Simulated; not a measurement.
Density of states of CuCl2

```xyz
3
Lattice="3.4519 -1.6498 0.0000 3.4519 1.6498 0.0000 -3.2677 0.0000 5.7746" Properties=species:S:1:pos:R:3 pbc="T T T"
Cu    0.0000    0.0000    0.0000
Cl    4.2529    0.0000    1.3247
Cl   -0.6168    0.0000    4.4499
```

The cell is COD entry 9001506, as deposited and not checked against the literature; nothing was relaxed.

These are results of DFT, PBE, all-electron LAPW, scalar-relativistic, not measurements.

The runs use a Γ-centred 14×14×7 k mesh, Fermi–Dirac smearing of 0.03 eV, basis error target 0.5 meV/atom, no spin polarisation.

States per eV and cell, averaged over 0.6 eV, from -5.8 to 0.6 eV, with energies (bin centres) from the Fermi level; empty bins are left out. The partial columns, the largest 3 alone, are projections on Löwdin-orthogonalised atomic shells (those that the program's projection atoms carry: the occupied ones and, for some elements, an empty d or f shell; other empty shells have no column), summed over atoms of an element. Weights on diffuse s and p shells depend on that basis and aren't pure angular character.

```
E (eV)  total  Cl 3p  Cu 3d  Cu 4s
  -5.6   1.32   0.94   0.15   0.20
  -5.0   2.25   1.61   0.32   0.19
  -4.4   4.67   3.19   1.36   0.03
  -3.8   3.31   2.32   0.88   0.03
  -3.2   3.61   2.26   1.27   0.03
  -2.6   3.99   2.79   1.13   0.02
  -2.0   7.21   1.63   5.48   0.06
  -1.4   3.62   1.01   2.53   0.05
  -0.8   3.35   1.43   1.88   0.02
  -0.2   2.18   1.14   0.98   0.00
   0.4   1.16   0.68   0.46   0.00
```

Question: Where is the centre of the filled Cu 3d states between -14 eV and the top of the filled states?

Answer: -2.23 eV from the Fermi level.

The run behind this (3 atoms in its input) took 3.7 min (wall time) on one thread (processor not recorded). The program was a development build.
